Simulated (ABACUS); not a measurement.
## TlI under changes of volume

One of the cells (36.991 Å³/atom); the others are scaled copies at fixed shape and fractional positions:

```
Tl I
1.0
     4.19800    0.00000    0.00000
     0.00000    4.19800    0.00000
     0.00000    0.00000    4.19800
Tl I
1 1
Direct
  0.00000 0.00000 0.00000
  0.50000 0.50000 0.50000
```

| Quantity | Value |
| --- | --- |
| Program | ABACUS 3.10.1 |
| Functional | PBE |
| Potentials or basis | PseudoDojo NC SR 0.4.1 PBE standard |
| Cutoff | 1361 eV |
| Density cutoff | 5442 eV |
| Basis | DZP LCAO (the cutoffs set its grid) |
| k mesh | 6 × 6 × 6 |
| Occupations | fermi-dirac, width 0.05 eV |
| Spin | no spin polarisation |

```csv
volume (Å³/atom),energy over the lowest point (meV/atom),pressure (GPa),gap on the mesh (eV)
34.772,53.18,3.7,1.35
35.511,37.61,3.0,1.44
36.251,?,?,?
36.991,15.41,1.8,1.59
37.731,8.15,1.3,1.66
38.471,3.07,0.9,1.73
39.211,0.00,0.5,1.79
```

Question: What does the run at 36.251 Å³/atom give?

Answer: Energy over the lowest point 25.11 meV/atom; pressure 2.4 GPa; gap on the mesh 1.52 eV.

Worked out: A Birch-Murnaghan fit of order 3 (a polynomial in V^(-2/3)) to the other rows has its minimum at 40.20 Å³/atom, just outside them, with B0 = V·E''(V) = 17.8 GPa and B' = 5.1. It gives 25.13 meV/atom at 36.251 Å³/atom, against the run's 25.11, and -dE/dV = 2.4 GPa, against 2.4. A straight line through the other rows of the gap, of slope 3.66 eV per unit of ln V, gives 1.51 eV, against the run's 1.52.

Energies are extrapolated to zero smearing.

Caveats: the atomic orbitals were generated for these runs and aren't a published set; spin-orbit coupling is left out, which as a rule narrows the gap of such compounds by several tenths of an eV; the basis of atomic orbitals isn't converged, which shifts pressures, moduli and gaps.

A mesh can miss the band edges.

Timing: 7 timed runs behind this (PBE equation of state; inputs of 2 atoms) took 2.7 to 3.5 s of wall time each (median 3.1 s), on 4 MPI ranks of Intel Xeon Platinum 8488C (Sapphire Rapids). Launch command: `OMP_NUM_THREADS=1 mpirun -np 4 abacus > log`. The hosts were shared with other jobs, which can slow a run.
